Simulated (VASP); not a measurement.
**Cu3N in VASP 6.6.1, single-point calculation**

INCAR

```
ISMEAR = -1
LASPH = .TRUE.
ENCUT = 520
ISIF = 2
EDIFF = 1E-7
NBANDS = 27
LREAL = .FALSE.
METAGGA = TPSS
LWAVE = .FALSE.
NSW = 0
SIGMA = 0.02
LCHARG = .FALSE.
NELM = 120
NELECT = 39
IBRION = -1
PREC = Accurate
```

KPOINTS

```
KPOINTS created by Atomic Simulation Environment
0
Gamma
6 6 6
0 0 0
```

POSCAR

```
Cu N
 1.0000000000000000
     3.7893700817000000    0.0000000000000000    0.0000000000000000
     0.0000000000000000    3.7893700817000000    0.0000000000000000
     0.0000000000000000    0.0000000000000000    3.8473474438999999
 Cu  N
   3   1
Cartesian
  1.8946850408500000  0.0000000000000000  0.0000000000000000
  0.0000000000000000  1.8946850408500000  0.0000000000000000
  0.0000000000000000  0.0000000000000000  1.9236737219500000
  0.0000000000000000  0.0000000000000000  0.0000000000000000
```

The recommended PBE PAW datasets give the neutral cell 38 valence electrons.

Command

```
mpirun -np 1 vasp_std
```

OSZICAR

```
N       E                     dE             d eps       ncg     rms          rms(c)
DAV:   1     0.291064735429E+03    0.29106E+03   -0.18089E+04  2176   0.231E+03
DAV:   2    -0.205215287872E+01   -0.29312E+03   -0.28139E+03  2169   0.388E+02
DAV:   3    -0.354640027398E+02   -0.33412E+02   -0.32280E+02  2825   0.162E+02
DAV:   4    -0.366981298613E+02   -0.12341E+01   -0.12236E+01  2930   0.338E+01
DAV:   5    -0.367104031680E+02   -0.12273E-01   -0.12269E-01  2700   0.318E+00    0.137E+01
DAV:   6    -0.387774071395E+02   -0.20670E+01   -0.30778E+01  2897   0.115E+02    0.768E+00
DAV:   7    -0.372936218362E+02    0.14838E+01   -0.74219E+00  2670   0.527E+01    0.174E+00
DAV:   8    -0.373038599614E+02   -0.10238E-01   -0.27170E-01  3262   0.937E+00    0.116E+00
DAV:   9    -0.372905765176E+02    0.13283E-01   -0.39172E-02  3237   0.667E+00    0.841E-01
DAV:  10    -0.372863736675E+02    0.42029E-02   -0.14725E-02  3280   0.389E+00    0.453E-01
DAV:  11    -0.372846768968E+02    0.16968E-02   -0.54436E-03  3446   0.223E+00    0.499E-02
DAV:  12    -0.372847495258E+02   -0.72629E-04   -0.62239E-04  3217   0.326E-01    0.301E-02
DAV:  13    -0.372847502534E+02   -0.72761E-06   -0.79718E-05  3085   0.159E-01    0.194E-02
DAV:  14    -0.372847477737E+02    0.24797E-05   -0.21231E-05  3065   0.125E-01    0.201E-03
DAV:  15    -0.372847482692E+02   -0.49546E-06   -0.27567E-06  2988   0.257E-02    0.110E-03
DAV:  16    -0.372847484922E+02   -0.22299E-06   -0.62476E-08  1309   0.604E-03    0.373E-04
DAV:  17    -0.372847485000E+02   -0.78717E-08   -0.30525E-08  1257   0.232E-03
   1 F= -.37284749E+02 E0= -.37283324E+02  d E =-.284995E-02
```

From OUTCAR

```
k-points           NKPTS =     40   k-points in BZ     NKDIM =     40   number of bands    NBANDS=     27

   NELECT =      39.0000    total number of electrons

   dimension x,y,z NGX =    28 NGY =   28 NGZ =   30
   dimension x,y,z NGXF=    56 NGYF=   56 NGZF=   60

  energy-cutoff  :      520.00
  volume of cell :       55.25
      direct lattice vectors                 reciprocal lattice vectors
     3.789370082  0.000000000  0.000000000     0.263896104  0.000000000  0.000000000
     0.000000000  3.789370082  0.000000000     0.000000000  0.263896104  0.000000000
     0.000000000  0.000000000  3.847347444     0.000000000  0.000000000  0.259919338

 k-points in reciprocal lattice and weights: KPOINTS created by Atomic Simulation Env
   0.00000000  0.00000000  0.00000000       0.005
   0.16666667  0.00000000  0.00000000       0.019
   0.33333333  0.00000000  0.00000000       0.019
   0.50000000  0.00000000  0.00000000       0.009
   0.16666667  0.16666667  0.00000000       0.019
   0.33333333  0.16666667  0.00000000       0.037
   0.50000000  0.16666667  0.00000000       0.019
   0.33333333  0.33333333  0.00000000       0.019
   ...

 E-fermi :   6.5799

 k-point     1 :       0.0000    0.0000    0.0000
  band No.  band energies     occupation
      1     -12.5160      2.00000
      2      -0.7254      2.00000
      3      -0.1173      2.00000
      4      -0.0788      2.00000
      5      -0.0788      2.00000
      6       0.8785      2.00000
      7       0.9307      2.00000
      8       0.9307      2.00000
      9       1.3033      2.00000
     10       1.3784      2.00000
     11       2.3663      2.00000
     12       2.3942      2.00000
     13       2.4839      2.00000
     14       2.4839      2.00000
     15       2.5326      2.00000
     16       3.0033      2.00000
     17       3.0149      2.00000
     18       3.0149      2.00000
     19       3.1012      2.00000
     20       5.7578      2.00000
     21       9.9221      0.00000
     22      10.1735      0.00000
     23      10.9989      0.00000
     24      11.2014      0.00000
     25      11.2014      0.00000
     26      16.6810      0.00000
     27      16.9027      0.00000

 k-point     2 :       0.1667    0.0000    0.0000
  band No.  band energies     occupation
      1     -12.4162      2.00000
      2      -1.1828      2.00000
      3      -0.3713      2.00000
      4      -0.3445      2.00000
      5      -0.2730      2.00000
      6       0.9615      2.00000
      7       1.1388      2.00000
      8       1.1798      2.00000
      9       1.3593      2.00000
     10       1.4529      2.00000
     11       2.3894      2.00000
     12       2.4520      2.00000
     13       2.4881      2.00000
     14       2.5299      2.00000
     15       2.6397      2.00000
     16       3.0152      2.00000
     17       3.0323      2.00000
     18       3.0857      2.00000
     19       3.0927      2.00000
     20       6.0364      2.00000
     21       8.9546      0.00000
     22      10.1535      0.00000
     23      11.1363      0.00000
     24      11.3447      0.00000
     25      12.5425      0.00000
     26      15.5649      0.00000
     27      15.8117      0.00000

 ...

  Total       11.0575267     11.0575267     10.0924563      0.0000000      0.0000000      0.0000000
  in kB      320.6809261    320.6809261    292.6927786      0.0000000      0.0000000      0.0000000
  external PRESSURE =     311.3515436 kB  Pullay stress =       0.0000000 kB

 POSITION                                       TOTAL-FORCE (eV/Angst)
 -----------------------------------------------------------------------------------
      1.89469      0.00000      0.00000         0.000000      0.000000      0.000000
      0.00000      1.89469      0.00000         0.000000      0.000000      0.000000
      0.00000      0.00000      1.92367         0.000000      0.000000      0.000000
      0.00000      0.00000      0.00000         0.000000      0.000000      0.000000
 -----------------------------------------------------------------------------------
    total drift:                               -0.000000     -0.000000     -0.000000

  FREE ENERGIE OF THE ION-ELECTRON SYSTEM (eV)
  ---------------------------------------------------
  free  energy   TOTEN  =       -37.2847485000 eV

  energy  without entropy=      -37.2818985505  energy(sigma->0) =      -37.28332353
```

It converged. Results: pressure 31.1 GPa.

The cell is charged and sits in a uniform background.

On sound settings PBE gives a gap of 0.19 eV on its mesh and a pressure of 2.5 GPa for the intended cell.

The run took about 2.5 min on one core of a shared host (Intel Xeon Platinum 8488C) and held 0.2 GiB at most.
